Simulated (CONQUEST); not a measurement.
Set up this calculation in CONQUEST 1.3, as the native input.

* Task: single point
* Functional: PBE
* Potentials or basis: PseudoDojo NC PBE, SZP, grid cutoff 150 Ha
* k mesh: 6 × 6 × 5
* Occupations: fermi-dirac, width 0.05 eV
* Spin: no spin polarisation
* Solver: diagonalisation
* SCF tolerance: 1e-06

AlN:

```
Al N
1.0
     3.08863    0.00000    0.00000
     0.00000    3.08863    0.00000
     0.00000    0.00000    4.36799
Al N
2 2
Direct
  0.00000 0.00000 0.00000
  0.50000 0.50000 0.50000
  0.00000 0.50000 0.75000
  0.50000 0.00000 0.25000
```

Measurements of this composition are mostly on another form, of space group No. 186.

One way to write it, as run:

Conquest_input

```
IO.Title AlN
IO.Coordinates coords.dat
IO.FractionalAtomicCoords T
IO.Iprint 2
IO.Iprint_init 1
General.NumberOfSpecies 2
General.PseudopotentialType hamann
AtomMove.TypeOfRun static
AtomMove.FullStress T
Grid.GridCutoff 150
DM.SolutionMethod diagon
Diag.MPMesh T
Diag.GammaCentred T
Diag.MPMeshX 6
Diag.MPMeshY 6
Diag.MPMeshZ 5
Diag.kT 0.00183747
minE.SCTolerance 1e-6
SC.MaxIters 100
IO.AtomChargeOutput T
%block ChemicalSpeciesLabel
1 26.980 Al
2 14.010 N
%endblock
```

coords.dat

```
    5.8366710591     0.0000000000     0.0000000000
    0.0000000000     5.8366710591     0.0000000000
    0.0000000000     0.0000000000     8.2542993708
4
  0.0000000000   0.0000000000   0.0000000000 1 T T T
  0.5000000000   0.5000000000   0.5000000000 1 T T T
  0.0000000000   0.5000000000   0.7500000000 2 T T T
  0.5000000000   0.0000000000   0.2500000000 2 T T T
```

Potentials or basis: PseudoDojo NC PBE, SZP, grid cutoff 150 Ha.

Command:

```sh
$ Conquest
```

It gave:

```
Pressure               : 9.7 GPa
Band gap on the k mesh : 3.32 eV
Mulliken charges       : Al +0.83; N -0.83 e
```

Caveat: the atomic basis is small; Mulliken charges move with the basis; an odd mesh through Γ misses points on the zone boundary, where band edges often lie; the basis of atomic orbitals isn't converged, which shifts pressures, moduli and gaps; the run breaks the cell's symmetry a little.

Run time: 25 s on 1 thread of AMD EPYC 9R45 96-Core Processor (Zen 5), with other jobs on the host, peak memory 0.52 GiB.
